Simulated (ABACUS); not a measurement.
## Ge: equation of state with revPBE

The system is Ge.

```
CELL_PARAMETERS angstrom
-2.57449 2.57449 1.39741
2.57449 -2.57449 1.39741
2.57449 2.57449 -1.39741
ATOMIC_POSITIONS crystal
Ge 0.50000 0.50000 0.00000
Ge 0.25000 0.75000 0.50000
```

This isn't the form of Ge at room conditions, which is diamond.

```yaml
Program: ABACUS 3.10.1
Task: equation of state
Functional: revPBE
Potentials_or_basis: PseudoDojo NC SR 0.4.1 PBE standard
Cutoff: 1075 eV
Density_cutoff: 4299 eV
Basis: plane waves
k_mesh: 9 × 9 × 9
Occupations: fermi-dirac, width 0.05 eV
Spin: no spin polarisation
```

```json
{"Equilibrium volume": "19.77 Å³/atom (rough: see the caveat)", "Bulk modulus at fixed shape and positions": "64 GPa (rough)"}
```

Energy against volume, from the lowest point:
```csv
volume (Å³/atom),energy (meV/atom)
17.413,71.29
18.154,30.92
18.895,8.30
19.636,0.00
```

All runs of the series together: 76 s on 4 threads of Intel(R) Xeon(R) 6975P-C (Granite Rapids) (shared host).

Caveat: the minimum lies near or beyond the end of the volumes run; the cell was scaled at fixed shape and fractional positions, which overstates the stiffness of a crystal with free parameters, most of all of layers and chains; the potentials were made for another functional, which shifts forces and pressure.
